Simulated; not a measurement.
Property card for NaAg2

Computed with an electronic-structure code, DFT PBE, scalar-relativistic, plane waves, PAW.

Settings: cutoff 420 eV, Γ-centred mesh 8×8×8 on the computed 6-atom cell, Gaussian smearing of 0.10 eV; no spin polarisation.

The structure is relaxed at this level of theory with its symmetry kept. Whether it is the stable form of this composition wasn't checked.

```cif
data_structure
_symmetry_space_group_name_H-M 'Fd-3m:1'
_symmetry_Int_Tables_number 227
_cell_length_a 8.0221
_cell_length_b 8.0221
_cell_length_c 8.0221
_cell_angle_alpha 90.000
_cell_angle_beta 90.000
_cell_angle_gamma 90.000
_cell_volume 516.25
loop_
_atom_site_label
_atom_site_type_symbol
_atom_site_symmetry_multiplicity
_atom_site_Wyckoff_symbol
_atom_site_fract_x
_atom_site_fract_y
_atom_site_fract_z
_atom_site_occupancy
Na1 Na 8 a 0.50000 0.00000 0.50000 1
Ag1 Ag 16 d 0.12500 0.62500 0.12500 1
```

(1) Formation energy from the elements' standard states (uncorrected)?

(2) Density of states at the Fermi level?

(3) Löwdin character within 0.5 eV of the Fermi level?

(4) Bader charges (e)?

Results:

(1) -0.105 eV/atom.

(2) 1.80 states/eV per cell.

(3) Ag 5s 45 %, Na 3s 24 %, Ag 4d 9 %, unprojected 22 %.

(4) Na (2 in the cell) 0.77, Ag (4 in the cell) -0.38.

Cost: 3 timed runs behind this took 2.2 to 32 s of wall time each, on one thread (processor not recorded). Among them: PBE single point, 32 s. Launch command of the longest: `dft run input.yaml --threads 1 --pin off --max-ram 2560MiB --backend cpu --events-out ev --progress --plain --runs-dir out`. The program was a development build.
